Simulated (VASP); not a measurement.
# GeSe (Fm-3m) in VASP: a series of runs

Runs on GeSe. Level: PBE. Tasks: dielectric tensor.

Everything below comes from runs of VASP 6.6.1. Logs are shortened: lines on timing, memory, paths and dates and some standing lists are left out, and cuts for length are marked.

## (1) The structure

Symmetry: Fm-3m, No. 225, cubic system. The conventional cell has a = 5.617 Å, b = 5.617 Å, c = 5.617 Å, α = 90.00°, β = 90.00°, γ = 90.00°. Se (site symmetry m-3m) has 6 Ge at 2.81 Å as nearest neighbours. Around Ge (site symmetry m-3m) lie 6 Se at 2.81 Å.

Measurements of this composition are mostly on another form, of space group No. 62.

## (2) Dielectric tensor, PBE

The input, INCAR:

```
PREC = Accurate
ENCUT = 460
EDIFF = 1E-8
ISMEAR = 0
SIGMA = 0.01
LREAL = F
LASPH = T
NELM = 100
ALGO = Normal
ISIF = 2
LWAVE = F
LCHARG = F
GGA = PE
LEPSILON = T
```

The input, KPOINTS:

```
Automatic mesh
0
Gamma
  8 8 8
```

The input, POSCAR:

```
GeSe
1.0
    0.0000000000      2.8084536552      2.8084536552
    2.8084536552      0.0000000000      2.8084536552
    2.8084536552      2.8084536552      0.0000000000
Se Ge
1 1
Direct
    0.5000000000      0.5000000000      0.5000000000
    0.0000000000      0.0000000000      0.0000000000
```

Potentials or basis: VASP PAW PBE potentials, release 64 (Se, Ge_d).

Command:

```
$ cat potpaw_PBE.64/Se/POTCAR potpaw_PBE.64/Ge_d/POTCAR > POTCAR
$ mpirun -np 1 vasp_std > vasp.out
```

OUTCAR:

```text
PREC = Accurate
   ENCUT = 460
   EDIFF = 1E-8
   ISMEAR = 0
   LREAL = F
   LASPH = T
   NELM = 100
   ISIF = 2
   GGA = PE
   LEPSILON = T

 Found     29 irreducible k-points:

 Following reciprocal coordinates:
            Coordinates               Weight
  0.000000  0.000000  0.000000      1.000000
  0.125000  0.000000  0.000000      8.000000
  0.250000  0.000000  0.000000      8.000000
  0.375000  0.000000  0.000000      8.000000
  0.500000  0.000000  0.000000      4.000000
  0.125000  0.125000  0.000000      6.000000
   k-points           NKPTS =     29   k-points in BZ     NKDIM =     29   number of bands    NBANDS=     14
   number of dos      NEDOS =    301   number of ions     NIONS =      2
   total plane-waves  NPLWV =  21952
   dimension x,y,z NGX =    28 NGY =   28 NGZ =   28
   dimension x,y,z NGXF=    56 NGYF=   56 NGZF=   56
   ions per type =               1   1
   NGX,Y,Z   is equivalent  to a cutoff of  11.72, 11.72, 11.72 a.u.
   NGXF,Y,Z  is equivalent  to a cutoff of  23.44, 23.44, 23.44 a.u.
 SYSTEM =  unknown system
   PREC   = accura    normal or accurate (medium, high low for compatibility)
   ISTART =      0    job   : 0-new  1-cont  2-samecut
   ICHARG =      2    charge: 1-file 2-atom 10-const
   ISPIN  =      1    spin polarized calculation?
   LNONCOLLINEAR =      F non collinear calculations
   LSORBIT =      F    spin-orbit coupling
   LASPH  =      T    aspherical Exc in radial PAW
   ENCUT  =  460.0 eV  33.81 Ry    5.81 a.u.   6.95  6.95  6.95*2*pi/ulx,y,z
   NELM   =    100;   NELMIN=  2; NELMDL= -5     # of ELM steps
   EDIFF  = 0.1E-07   stopping-criterion for ELM
   LREAL  =      F    real-space projection
   EDIFFG = 0.1E-06   stopping-criterion for IOM
   NSW    =      0    number of steps for IOM
   IBRION =     -1    ionic relax: 0-MD 1-quasi-New 2-CG
   NFREE  =      0    steps in history (QN), initial steepest desc. (CG)
   ISIF   =      2    stress and relaxation
   ISYM   =      2    0-nonsym 1-usesym 2-fastsym
   POTIM  = 0.5000    time-step for ionic-motion
   TEBEG  =    0.0;   TEEND  =   0.0 temperature during run
   PSTRESS=    0.0 pullay stress
   NELECT =      20.0000    total number of electrons
   NUPDOWN=      -1.0000    fix difference up-down
   EMIN   =  10.00;   EMAX   =-10.00  energy-range for DOS
   EFERMI =   0.00;   METHOD = LEGACY
   ISMEAR =     0;   SIGMA  =   0.01  broadening in eV -4-tet -1-fermi 0-gaus
   EFERMI_NEDOS =   21; number of points for ismear=-14 and -15
   IALGO  =     38    algorithm
   IMIX   =      4    mixing-type and parameters
     AMIX     =   0.40;   BMIX     =  1.00
     AMIX_MAG =   1.60;   BMIX_MAG =  1.00
  volume/ion in A,a.u.               =      22.15       149.49
  Fermi-wavevector in a.u.,A,eV,Ry     =   1.255859  2.373230 21.458864  1.577182
  Thomas-Fermi vector in A             =   2.389595
   LORBIT       =      0    0 simple, 1 ext, 2 COOP (PROOUT), +10 PAW based schemes
   GGA     = PE    functional components
   LHFCALC =     F    Hartree Fock is set to
   AEXX    =    0.0000 exact exchange contribution
   IVDW    =     0    specifies the selected vdW correction
   LEPSILON=     T    determine dielectric tensor
   LRPA    =     F    only Hartree local field effects (RPA)
 non-spin polarized calculation
 Gauss-broadening in eV      SIGMA  =   0.01
  energy-cutoff  :      460.00
  volume of cell :       44.30
 maximum number of plane-waves:      1002
   NGX = 13   NGY = 13   NGZ = 13

--------------------------------------- Ionic step        1  -------------------------------------------

 number of electron      20.0000006 magnetization

 E-fermi :   5.3412     XC(G=0): -10.1477

 val. band max:        5.2784494939   @ k =   0.5000   0.0000   0.0000
 cond. band min:       5.4162269506   @ k =   0.5000   0.0000   0.0000
 fundamental gap:      0.1377774566
 Fermi energy:         5.3412359218

 k-point     1 :       0.0000    0.0000    0.0000
  band No.  band energies     occupation
      1     -19.9073      2.00000
      2     -19.9073      2.00000
      3     -19.9044      2.00000
      4     -19.9044      2.00000
      5     -19.9044      2.00000
      6      -9.6698      2.00000
      7      -0.2388      2.00000
      8       2.9270      2.00000
      9       2.9270      2.00000
     10       2.9270      2.00000
     11       9.3283      0.00000
     12       9.3283      0.00000
     13       9.3283      0.00000
     14      11.2392      0.00000

 k-point     2 :       0.1250    0.0000    0.0000
  band No.  band energies     occupation
      1     -19.9076      2.00000
      2     -19.9076      2.00000
      3     -19.9043      2.00000
      4     -19.9038      2.00000
      5     -19.9038      2.00000
      6      -9.5156      2.00000
      7      -0.9845      2.00000
      8       2.9365      2.00000
      9       2.9365      2.00000
     10       3.4128      2.00000
     11       8.5276      0.00000
     12       8.5276      0.00000
     13       8.5706      0.00000
     14      11.2540      0.00000

 k-point     3 :       0.2500    0.0000    0.0000
  band No.  band energies     occupation
      1     -19.9086      2.00000
      2     -19.9086      2.00000
      3     -19.9040      2.00000
      4     -19.9022      2.00000
      5     -19.9022      2.00000
      6      -9.0838      2.00000
      7      -2.3988      2.00000
      8       2.9889      2.00000
      9       2.9889      2.00000
     10       4.1380      2.00000
     11       7.2432      0.00000
     12       7.2432      0.00000
     13       7.2958      0.00000
     14      11.7835      0.00000

 k-point     4 :       0.3750    0.0000    0.0000
  band No.  band energies     occupation
      1     -19.9097      2.00000
      2     -19.9097      2.00000
      3     -19.9037      2.00000
      4     -19.9006      2.00000
      5     -19.9005      2.00000
      6      -8.5106      2.00000
      7      -3.6986      2.00000
      8       3.0988      2.00000
      9       3.0988      2.00000
     10       4.7226      2.00000
     11       6.1870      0.00000
     12       6.2580      0.00000
     13       6.2580      0.00000
     14      13.1647      0.00000

 k-point     5 :       0.5000    0.0000    0.0000
  band No.  band energies     occupation
      1     -19.9101      2.00000
      2     -19.9101      2.00000
      3     -19.9034      2.00000
      4     -19.8998      2.00000
      5     -19.8998      2.00000
      6      -8.1917      2.00000
      7      -4.2778      2.00000
      8       3.1708      2.00000
      9       3.1708      2.00000
     10       5.2784      2.00000
     11       5.4162      0.00000
     12       5.8777      0.00000
     13       5.8777      0.00000
     14      14.6579      0.00000

 k-point     6 :       0.1250    0.1250    0.0000
  band No.  band energies     occupation
      1     -19.9085      2.00000
      2     -19.9069      2.00000
      3     -19.9047      2.00000
      4     -19.9035      2.00000
      5     -19.9035      2.00000
      6      -9.4652      2.00000
      7      -1.0523      2.00000
      8       2.5721      2.00000
      9       2.5721      2.00000
     10       4.0948      2.00000
     11       7.0706      0.00000
     12       9.3839      0.00000
     13       9.3839      0.00000
     14      10.3389      0.00000

 [... further k-points ...]

  FORCE on cell =-STRESS in cart. coord.  units (eV):
  Direction    XX          YY          ZZ          XY          YZ          ZX
  --------------------------------------------------------------------------------------
  -------------------------------------------------------------------------------------
  Total        0.3754626      0.3754626      0.3754626      0.0000000      0.0000000      0.0000000
  in kB       13.5783028     13.5783028     13.5783028      0.0000000      0.0000000      0.0000000
  external PRESSURE =      13.5783028 kB  Pullay stress =       0.0000000 kB

 VOLUME and BASIS-vectors are now :
 -----------------------------------------------------------------------------
  energy-cutoff  :      460.00
  volume of cell :       44.30
      direct lattice vectors                 reciprocal lattice vectors
     0.000000000  2.808453655  2.808453655    -0.178033915  0.178033915  0.178033915
     2.808453655  0.000000000  2.808453655     0.178033915 -0.178033915  0.178033915
     2.808453655  2.808453655  0.000000000     0.178033915  0.178033915 -0.178033915

 POSITION                                       TOTAL-FORCE (eV/Angst)
 -----------------------------------------------------------------------------------
      2.80845      2.80845      2.80845         0.000000     -0.000000      0.000000
      0.00000      0.00000      0.00000        -0.000000      0.000000     -0.000000
 -----------------------------------------------------------------------------------
    total drift:                               -0.000000      0.000000      0.000000

  FREE ENERGIE OF THE ION-ELECTRON SYSTEM (eV)
  ---------------------------------------------------
  free  energy   TOTEN  =        -8.4415377213 eV

  energy  without entropy=       -8.4415377213  energy(sigma->0) =       -8.44153772

 HEAD OF MICROSCOPIC STATIC DIELECTRIC TENSOR (INDEPENDENT PARTICLE, excluding Hartree and local field effects)
 ------------------------------------------------------
         183.830625    -0.000000    -0.000000
           0.000000   183.830625    -0.000000
           0.000000     0.000000   183.830625
 ------------------------------------------------------

 Free energy of the ion-electron system (eV)
  ---------------------------------------------------
  ---------------------------------------------------
  free energy    TOTEN  =       -22.04848495 eV

  energy without entropy =      -22.04848495

------------------------ aborting loop because EDIFF is reached ----------------------------------------

--------------------------------------- Ionic step        2  -------------------------------------------

------------------------ aborting loop because EDIFF is reached ----------------------------------------

--------------------------------------- Ionic step        3  -------------------------------------------

 Free energy of the ion-electron system (eV)
  ---------------------------------------------------
  ---------------------------------------------------
  free energy    TOTEN  =       -22.04728125 eV

  energy without entropy =      -22.04728125

------------------------ aborting loop because EDIFF is reached ----------------------------------------

 PIEZOELECTRIC TENSOR FIELD DIRECTION 3  (e Angst)
 -----------------------------------------------------------------------------
     0.03016  0.00000  0.00000           (  0.00000  0.00000  0.00000)
     0.00000  0.03016 -0.00000           (  0.00000  0.00000  0.00000)
     0.00000  0.00000 -0.04537           (  0.00000  0.00000 -0.00001)

 PIEZOELECTRIC TENSOR FIELD DIRECTION 3  (C/m^2)
 -----------------------------------------------------------------------------
     0.01091  0.00000  0.00000
     0.00000  0.01091 -0.00000
     0.00000  0.00000 -0.01641

 MACROSCOPIC STATIC DIELECTRIC TENSOR (including local field effects in DFT)
 ------------------------------------------------------
         179.287024    -0.000000    -0.000000
          -0.000000   179.287024     0.000000
          -0.000000     0.000000   179.287024
 ------------------------------------------------------

 PIEZOELECTRIC TENSOR (including local field effects)  for field in x, y, z        (e  Angst)
          XX          YY          ZZ          XY          YZ          ZX
  --------------------------------------------------------------------------------
  x     0.00000     0.00000     0.00000     0.00000     0.00000     0.00000
  y     0.00000     0.00000     0.00000     0.00000     0.00000     0.00000
  z     0.00000     0.00000     0.00000     0.00000     0.00000     0.00000

 PIEZOELECTRIC TENSOR (including local field effects)  for field in x, y, z        (C/m^2)
          XX          YY          ZZ          XY          YZ          ZX
  --------------------------------------------------------------------------------
  x     0.00000     0.00000     0.00000     0.00000     0.00000     0.00000
  y     0.00000     0.00000     0.00000     0.00000     0.00000     0.00000
  z     0.00000     0.00000     0.00000     0.00000     0.00000     0.00000

 BORN EFFECTIVE CHARGES (including local field effects) (in |e|, cummulative output)
 ---------------------------------------------------------------------------------
 ion    1
    1   -11.25673     0.00000     0.00000
    2     0.00000   -11.25673     0.00000
    3     0.00000     0.00000   -11.25673
 ion    2
    1    11.25673     0.00000     0.00000
    2     0.00000    11.25673     0.00000
    3     0.00000     0.00000    11.25673
```

It took 2.2 min on 1 thread of Intel Xeon 6975P-C (Granite Rapids), shared host; peak memory 0.23 GiB.

The run converged, but some of its settings lie outside the range that counts as converged, so its numbers aren't taken as properties of the crystal.

Results:

```
Band gap on the k mesh                  : 0.14 eV, direct
Electronic dielectric tensor (diagonal) : 179.29
Born charges (mean of the diagonal)     : Se -11.26; Ge +11.26 e
```

Caveat: the gap is small at this level, which inflates the dielectric constant.

## (3) Dielectric tensor, PBE

INCAR: that of step 2 with these lines changed.

```diff
@@ -1,3 +1,3 @@
 PREC = Accurate
-ENCUT = 460
+ENCUT = 520
 EDIFF = 1E-8
```

KPOINTS is that of step 2.

POSCAR is that of step 2.

Potentials or basis: VASP PAW PBE potentials, release 64 (Se, Ge_d).

Command:

```
$ cat potpaw_PBE.64/Se/POTCAR potpaw_PBE.64/Ge_d/POTCAR > POTCAR
$ mpirun -np 1 vasp_std > vasp.out
```

OUTCAR:

```text
PREC = Accurate
   ENCUT = 520
   EDIFF = 1E-8
   ISMEAR = 0
   LREAL = F
   LASPH = T
   NELM = 100
   ISIF = 2
   GGA = PE
   LEPSILON = T

 Found     29 irreducible k-points:

 Following reciprocal coordinates:
            Coordinates               Weight
  0.000000  0.000000  0.000000      1.000000
  0.125000  0.000000  0.000000      8.000000
  0.250000  0.000000  0.000000      8.000000
  0.375000  0.000000  0.000000      8.000000
  0.500000  0.000000  0.000000      4.000000
  0.125000  0.125000  0.000000      6.000000
   k-points           NKPTS =     29   k-points in BZ     NKDIM =     29   number of bands    NBANDS=     14
   number of dos      NEDOS =    301   number of ions     NIONS =      2
   total plane-waves  NPLWV =  27000
   dimension x,y,z NGX =    30 NGY =   30 NGZ =   30
   dimension x,y,z NGXF=    60 NGYF=   60 NGZF=   60
   ions per type =               1   1
[... 241 lines left out ...]
 MACROSCOPIC STATIC DIELECTRIC TENSOR (including local field effects in DFT)
 ------------------------------------------------------
         178.720284    -0.000000     0.000000
           0.000000   178.720284     0.000000
           0.000000    -0.000000   178.720284
 ------------------------------------------------------

 PIEZOELECTRIC TENSOR (including local field effects)  for field in x, y, z        (e  Angst)
          XX          YY          ZZ          XY          YZ          ZX
  --------------------------------------------------------------------------------
  x     0.00000     0.00000     0.00000     0.00000     0.00000     0.00000
  y     0.00000     0.00000     0.00000     0.00000     0.00000     0.00000
  z     0.00000     0.00000     0.00000     0.00000     0.00000     0.00000

 PIEZOELECTRIC TENSOR (including local field effects)  for field in x, y, z        (C/m^2)
          XX          YY          ZZ          XY          YZ          ZX
  --------------------------------------------------------------------------------
  x     0.00000     0.00000     0.00000     0.00000     0.00000     0.00000
  y     0.00000     0.00000     0.00000     0.00000     0.00000     0.00000
  z     0.00000     0.00000     0.00000     0.00000     0.00000     0.00000

 BORN EFFECTIVE CHARGES (including local field effects) (in |e|, cummulative output)
 ---------------------------------------------------------------------------------
 ion    1
    1   -11.24485     0.00000     0.00000
    2     0.00000   -11.24485     0.00000
    3     0.00000     0.00000   -11.24485
 ion    2
    1    11.24485     0.00000     0.00000
    2     0.00000    11.24485     0.00000
    3     0.00000     0.00000    11.24485
```

stdout:

```text
POSCAR found type information on POSCAR SeGe
 POSCAR found :  2 types and       2 ions
 scaLAPACK will be used
 LDA part: xc-table for (Slater+PW92), standard interpolation
 POSCAR, INCAR and KPOINTS ok, starting setup
 FFT: planning ... GRIDC
 FFT: planning ... GRID_SOFT
 FFT: planning ... GRID
 WAVECAR not read
 entering main loop
 Linear response reoptimize wavefunctions to high precision
 Linear response G [H, r] |phi>, progress :
  Direction:   1
 Linear response G [H, r] |phi>, progress :
  Direction:   2
 Linear response G [H, r] |phi>, progress :
  Direction:   3
 Linear response to external field (no local field effect), progress :
  Direction:   1
 dielectric tensor                  component  1 :   179.584  -122.546  -133.387
 Linear response to external field (no local field effect), progress :
  Direction:   2
 dielectric tensor                  component  2 :  -122.546   212.197   127.525
 Linear response to external field (no local field effect), progress :
  Direction:   3
 dielectric tensor                  component  3 :  -133.387   127.525   157.947
 Linear response to external field, progress :
  Direction:   1
 dielectric tensor                  component  1 :   178.723  -125.679  -131.369
 Linear response to external field, progress :
  Direction:   2
 dielectric tensor                  component  2 :  -129.901   178.719   134.086
 Linear response to external field, progress :
  Direction:   3
 dielectric tensor                  component  3 :  -138.145   137.973   178.719
 Born effective charges drift removed
```

Wall time 2.8 min (1 thread of Intel Xeon 6975P-C (Granite Rapids), shared host); peak memory 0.26 GiB.

These settings aren't checked as converged: the numbers below hold their error.

What came out:

```
Band gap on the k mesh                  : 0.14 eV, direct
Electronic dielectric tensor (diagonal) : 178.72
Born charges (mean of the diagonal)     : Se -11.24; Ge +11.24 e
```

Caveat: the gap is small at this level, which inflates the dielectric constant.
